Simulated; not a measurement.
SiO2:

```
Si O
1.0
    -2.47729    2.47729    3.65567
     2.47729   -2.47729    3.65567
     2.47729    2.47729   -3.65567
Si O
2 4
Direct
  0.75000 0.25000 0.50000
  0.00000 0.00000 0.00000
  0.87500 0.02821 0.65321
  0.77821 0.12500 0.15321
  0.97179 0.62500 0.84679
  0.37500 0.22179 0.34679
```

The cell comes from a database or a generator and needn't be the stable form of this composition.

Program: an electronic-structure code. Alike in all runs: task band structure; potentials or basis built-in PAW; no spin polarisation; cell as given; k mesh 8 × 8 × 8; smearing fermi-dirac 0.05 eV.

Q: Order these runs on this cell by their band gap on the k mesh, lowest first.
A. level PBEsol; cutoff (eV) 420
B. level r2SCAN; cutoff (eV) 500
C. level LDA; cutoff (eV) 420

A: C (5.70 eV), A (5.89 eV), B (6.55 eV).

Time and hardware: 3 timed runs behind this (inputs of 6 atoms) took 22 to 37 s of wall time each, on one thread of Intel Xeon at 2.3 GHz. The hosts were shared, so the times are rough. The program was a development build.
